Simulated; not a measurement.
Input file:

```yaml
crystal:
  lattice:
    - [3.96020793, 0.0, 0.0]
    - [0.0, 3.96020793, 0.0]
    - [0.0, 0.0, 3.96020793]
  atoms:
    - { symbol: Sr, position: [0.5, 0.5, 0.5] }
    - { symbol: Cd, position: [0.0, 0.0, 0.0] }
basis:
  ecutwfc: 500
kpoints:
  mp_grid: { grid: [10, 10, 10] }
hamiltonian:
  xc: r2scan
scf:
  occupations: { method: gaussian, width: 0.1 }
output:
  forces: true
  stress: true
  eigenvalues: true
```

It can be run as
```bash
dft run input.yaml --threads 1 --pin off --backend cpu --events-out ev --progress --plain --runs-dir out  # memory cap (--max-ram) not shown
```

Computed with an electronic-structure code, DFT r2SCAN, scalar-relativistic, plane waves, PAW.

Part of what the program printed, abridged (final results; tables in files aren't shown):

```
SCF 1 converged in 7 iterations: F = -11823.965140 eV  dr2 = 1.27e-8
SCF converged after 7 iterations
Free energy (F): -11823.965140 eV
Harris-Foulkes:  -11823.965140 eV  (|F-HF|=2.55e-8)
Internal energy: -11823.958212 eV  (E = F + TS)
E sigma→0 (E₀):  -11823.961676 eV
Entropy (-TS):   -0.006929 eV (-3.464 meV/atom)
Fermi energy:    9.565658 eV
--- Per-component energies (eV) ---
  E_band       = -602.481191
  E_kinetic    = 751.017069
  E_local      = -4397.205880  (includes V_loc(G=0)·N_el)
  E_nonlocal   = 233.156562
  E_hartree    = 1903.277399
  E_xc         = -332.071471
  E_vxc        = -424.834972  (∫ρ·V_xc dr)
  E_paw        = -6819.077491  (= ΣΔE_a)
  E_vpaw       = -598.672021  (= ΣTr[D̂ρ^β])
  E_aug_tail   = 0.000005  (compensation charges beyond the density's cutoff)
  E_vtau       = 27.501785  (kinetic-family band-sum trace: ∫τ·v_τ [+ j·A + Jᵃ·Aᵃ] dr)
  E_ewald      = -3162.343597
  E_core_change = -0.710807  (= ΣΔE_core)
  E_smearing   = -0.006929  (= −TS)
--- Forces (eV/Å), atoms counted from 1 ---
  atom   1  Sr     0.00000000     0.00000000     0.00000000
  atom   2  Cd     0.00000000     0.00000000     0.00000000
--- Stress (GPa, compression-positive) ---
        1.922152       0.000000       0.000000
        0.000000       1.922152       0.000000
        0.000000       0.000000       1.922152
  P = ⅓ Tr σ = 1.9222 GPa (19.222 kbar)
--- Band table (eV; the first three rows and the last of 56) ---
  k-point 0: bands = ["-96.0633", "-56.1824", "-56.1824", "-56.1824", "-27.4748", "-8.7983", "-8.7983", "-8.7983", "0.4709", "0.4709", "0.6529", "0.6529", "0.6529", "3.3921", "11.2065", "11.2065", "13.9166", "13.9166", "13.9166"]
  k-point 1: bands = ["-96.0633", "-56.1824", "-56.1824", "-56.1824", "-27.4734", "-8.8237", "-8.7964", "-8.7964", "0.4738", "0.4903", "0.6493", "0.6493", "0.6541", "3.5179", "10.9754", "11.2439", "13.5757", "13.5757", "13.7326"]
  k-point 2: bands = ["-96.0633", "-56.1826", "-56.1824", "-56.1824", "-27.4699", "-8.8893", "-8.7916", "-8.7916", "0.4817", "0.5410", "0.6399", "0.6399", "0.6573", "3.8865", "10.1598", "11.3478", "13.0085", "13.0085", "13.8391"]
  k-point 55: bands = ["-96.0633", "-56.1830", "-56.1830", "-56.1830", "-27.4337", "-8.9797", "-8.9797", "-8.9797", "0.5607", "0.5607", "0.5607", "0.8064", "0.8064", "8.6759", "8.6759", "8.6759", "8.9638", "14.7976", "14.7976"]
```

Self-consistency was reached.

The r2SCAN single point behind this (2 atoms in its input) took 4.1 s on one thread (processor not recorded). The program was a development build.
